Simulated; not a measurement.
**CaAgP and CaAgAs: one element swapped**

```xyz
9
Lattice="7.0873 0.0000 0.0000 -3.5437 6.1378 0.0000 0.0000 0.0000 4.2008" Properties=species:S:1:pos:R:3 pbc="T T T"
Ag    1.7662    0.0000    0.0000
Ag    2.6606    4.6083    0.0000
Ag   -0.8831    1.5295    0.0000
Ca    4.1489    0.0000    2.1004
Ca    1.4692    2.5447    2.1004
Ca   -2.0745    3.5931    2.1004
P    -0.0004    4.0921    0.0000
P     3.5440    2.0457    0.0000
P     0.0000    0.0000    2.1004
```

All energies were calculated with an electronic-structure code (PBE; 420 eV; 6×6×8 Γ-centred mesh; fermi-dirac occupations of width 0.100 eV). Spin: none. Single points at fixed atoms.

Now every P is replaced by As on the same fractional sites, and the cell goes from 20.30 to 22.23 Å³ an atom (a = 7.304 Å, b = 7.304 Å, c = 4.329 Å, α = 90.00°, β = 90.00°, γ = 120.00°; 4×4×6 Γ-centred mesh, fermi-dirac occupations of width 0.017 eV).

Task: How do gap, charges, pressure and binding respond?

Result: The runs give:

```csv
quantity,CaAgP,CaAgAs
gap on the mesh (eV),0.25,0.46
pressure (GPa),-0.6,-1.2
formation energy (eV/atom),-0.783,-0.791
```

Mean Bader charges in e: P -1.24 becomes As -1.16; Ag -0.13 → -0.20, Ca +1.37 → +1.37. As is about as electronegative as P (Pauling 2.18 against 2.19), and the charges barely move. The gap on the mesh goes from 0.25 to 0.46 eV.

Origins: CaAgP, a known structure type with other elements put in, at an estimated volume; CaAgAs, a database entry at a slightly scaled volume. An invented cell need not be a known compound.

Caveats: atoms and cells are not relaxed; pressure is positive in compression; a dash marks a value that doesn't apply or isn't given.

Run times: of two timed runs behind this (inputs of 9 atoms), the shorter took 1.9 min of wall time and the longer 2 min, on one thread (processor not recorded). Launch command of the longer: `dft run input.yaml --threads 1 --pin off --max-ram 2560MiB --backend cpu --events-out ev --progress --plain --runs-dir out`. The program was a development build.
